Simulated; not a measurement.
# BaO: structure and electronic properties

This session takes BaO and sets out to relax cell and atoms, see whether it has a gap, which orbitals make up the states near it and how charge is shared, locate the band edges and the effective masses and compare with the cell as listed.

Method: DFT PBE, scalar-relativistic, plane waves, PAW.

## Step 1: The system as given

The structure is cubic, space group Fm-3m (No. 225). The conventional cell has a = 5.500 Å, b = 5.500 Å, c = 5.500 Å, α = 90.00°, β = 90.00°, γ = 90.00°. Around Ba (site symmetry m-3m) lie 6 O at 2.75 Å. O (site symmetry m-3m) is surrounded by 6 Ba at 2.75 Å.

As a file:

```cif
data_structure
_symmetry_space_group_name_H-M 'P 1'
_symmetry_Int_Tables_number 1
_cell_length_a 3.8891
_cell_length_b 3.8891
_cell_length_c 3.8891
_cell_angle_alpha 60.000
_cell_angle_beta 60.000
_cell_angle_gamma 60.000
_cell_volume 41.59
loop_
_atom_site_label
_atom_site_type_symbol
_atom_site_fract_x
_atom_site_fract_y
_atom_site_fract_z
_atom_site_occupancy
Ba1 Ba 0.00000 0.00000 0.00000 1
O1 O 0.50000 0.50000 0.50000 1
```

Source of the structure: the Crystallography Open Database.

(A quick probe on a coarse mesh, which set the mesh and smearing, is not shown.)

## Step 3: The relaxation

input.yaml reads:

```yaml
crystal:
  lattice:
    - [0.0, 2.75, 2.75]
    - [2.75, 0.0, 2.75]
    - [2.75, 2.75, 0.0]
  atoms:
    - { symbol: Ba, position: [0.0, 0.0, 0.0] }
    - { symbol: O, position: [0.5, 0.5, 0.5] }
basis:
  ecutwfc: 420
kpoints:
  mp_grid: { grid: [8, 8, 8] }
hamiltonian:
  xc: pbe
scf:
  occupations: { method: gaussian, width: 0.02 }
output:
  forces: true
  stress: true
  eigenvalues: true
  write_density: true
  write_potential: true
  elf: true
  volumetric_format: npy
relax:
  adjacent_minimum: "off"
  f_tol: 0.005
  max_steps: 80
  cell: { stress_tol: 0.05 }
```

Command:

```bash
$ dft run input.yaml --threads 1 --pin off --max-ram 2560MiB --backend cpu --events-out ev --progress --plain --runs-dir out
```

The session goes on with these runs: static run: bands, density of states and charges; seeking the band edges over the whole zone; eigenvalues a small step from each edge; back to the database's cell.

**Question.** What will these runs give? Wanted: relaxed cell; volume; formation energy; gap; Bader charges; gap over the zone; valence top, conduction bottom; hole masses; electron masses.

**Answer**, as computed:

| quantity | value |
| --- | --- |
| relaxed cell (conventional) | a = 5.573 Å, b = 5.573 Å, c = 5.573 Å, α = 90.00°, β = 90.00°, γ = 90.00° |
| space group (0.01 Å) | Fm-3m (No. 225) |
| volume | 21.64 Å³/atom |
| formation energy (elements from runs with the same settings, not shown) | -2.52 eV/atom |
| gap | 2.10 eV, direct on the path |
| Bader charges | Ba +1.43, O -1.43 e |
| gap over the zone | 2.10 eV, direct |
| valence top, conduction bottom (fractional k) | (0.000, 0.500, 0.500), (0.000, 0.500, 0.500) |
| hole masses | 0.43 to 3.89 m0 along the directions sampled |
| electron masses | 0.40 to 1.25 m0 along the directions sampled |
| listed cell | 7.7 meV/atom above the relaxed cell, 3.0 GPa, gap 1.97 eV |

In words: The relaxed volume is 4.1 % larger than at the start. PBE usually gives cells somewhat too large. A measured lattice constant a of BaO is 5.539 Å (a printed reference work, textbook); the calculated 5.573 Å misses it by +0.6 %. That is the cell relaxed with PBE, without thermal expansion or zero-point motion. The gap is 2.10 eV, with the valence top at X and the conduction bottom at X on the path. Of the projected weight, the top eV of the valence band is O 2p (95 %). By Bader's charges (1.4 e at most) the bonding is polar. The curvatures give 0.40 to 1.25 m0 for electrons and 0.43 to 3.89 m0 for holes. These cover the sampled directions only. The listed cell costs 7.7 meV/atom and carries a pressure of 3.0 GPa at this level.

**Sources of the measured values.**

From a printed reference work, textbook, for a bulk crystal of BaO: lattice constant a 5.539 Å.

Time and hardware: 6 of the runs behind this (inputs of 2 atoms) took 0.59 to 8.7 s of wall time each (median 2.4 s), on one thread of Intel Xeon Platinum 8559C (Emerald Rapids), where recorded. For example: PBE single point (3 runs), 0.59 to 8.7 s each; PBE cell relaxation, 6 s. Each time covers all that its run computed. Some hosts were shared, so the times are rough. The program was a development build.
